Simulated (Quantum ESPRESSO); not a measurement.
## SnPt in Quantum ESPRESSO: convergence with k mesh

SnPt:

```
Pt Sn
1.0
     4.10140    0.00000    0.00000
    -2.05070    3.55192    0.00000
     0.00000    0.00000    5.44050
Pt Sn
2 2
Direct
  0.99877 0.00138 0.49465
  0.99982 0.99925 0.99877
  0.66806 0.33525 0.74990
  0.33595 0.66880 0.25215
```

The cell isn't the ideal one: atoms moved at random, drawn with an rms of 0.02 Å.

```yaml
Program: Quantum ESPRESSO 7.5
Task: single point
Functional: PBE
Potentials_or_basis: SG15 PBE 1.2
Cutoff: 952 eV
Density_cutoff: 3810 eV
k_mesh: 1 × 1 × 1
Occupations: cold, width 0.1 eV
Spin: no spin polarisation
```

These are the settings of the first run; the series varies k mesh, with any setting tied to it.

Hardware: 1 thread of Arm Neoverse V2, on a shared host.

```tsv
k mesh	energy less the tightest run, at zero smearing (meV/atom)	pressure (GPa)	largest force (eV/Å)	gap on the mesh (eV)	SCF cycles	CPU time (s)	peak memory (GiB)
1 × 1 × 1	2170.77	29.37	1.223	1.958	19	8.3	0.1
2 × 2 × 1	344.26	5.61	0.542	0.000	10	20	0.11
2 × 2 × 2	-260.14	3.78	0.349	0.000	11	41	0.13
3 × 3 × 2	-35.66	8.24	0.438	0.000	11	53	0.14
4 × 4 × 3	-14.40	8.13	0.437	0.000	11	130	0.2
5 × 5 × 4	-13.39	8.44	0.437	0.000	11	260	0.28
6 × 6 × 4	0.00	7.86	0.429	0.000	11	380	0.36
```

Against the tightest run, the gap on the mesh stays within 0.01 eV from 2 × 2 × 1 on. Not settled before the last step: the energy (to 1 meV/atom), the pressure (to 0.1 GPa), the largest force (to 0.005 eV/Å). Meshes of other sizes hit other points, so gaps and Fermi surfaces needn't settle smoothly. The tightest run that finished is the yardstick and may itself not be fully converged.

Caveat, for the tightest run too: the k mesh is coarse. The run has no spin-orbit coupling, so splittings on Pt are missing.
